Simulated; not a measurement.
**Thermal properties of Ta₂C from its phonons**

These are results of an electronic-structure code, DFT PBE, scalar-relativistic, plane waves, PAW, not measurements. Cutoff 420 eV, 18×18×8 k-points (Γ-centred), Fermi-Dirac smearing of 0.15 eV. No spin polarisation. Phonons by linear response, acoustic sum rule imposed.

Relaxed structure:
```
CELL_PARAMETERS angstrom
3.12286 0.00000 0.00000
-1.56143 2.70448 0.00000
0.00000 0.00000 4.96084
ATOMIC_POSITIONS crystal
Ta 0.33333 0.66667 0.25263
Ta 0.66667 0.33333 0.74737
C 0.00000 0.00000 0.00000
```

In a metal, frequencies and elastic constants depend on the k mesh and the smearing, soft modes and shear constants most. Some empty bands missed the eigensolver's threshold. Spin–orbit coupling is left out, which matters for heavy elements. The q mesh is coarse, so values between its points are rough.

Force constants from linear response on a 3×3×2 q mesh, interpolated to a fine mesh.

(1) How much zero-point energy does an atom carry?

(2) How large are the vibrational entropy and heat capacity at 300 K?

(3) Tabulate them against temperature.

Results:

(1) 58.4 meV.

(2) S = 2.94 k_B and C_V = 2.39 k_B per atom, 80 % of the Dulong–Petit value.

(3)
```
T (K) F_vib (meV/atom) S (k_B/atom) C_V (k_B/atom)
  100              55.9          0.87            1.37
  200              43.1          2.05            2.02
  300              21.5          2.94            2.39
  400              -7.1          3.66            2.60
  500             -41.3          4.26            2.73
  600             -80.3          4.76            2.80
  700            -123.2          5.20            2.85
  800            -169.7          5.58            2.88
  900            -219.3          5.92            2.91
 1000            -271.7          6.23            2.92
```

Cost: 1 run of about 32 core-minutes, on Intel Xeon Platinum 8259CL (Skylake/Cascade Lake) (shared hosts).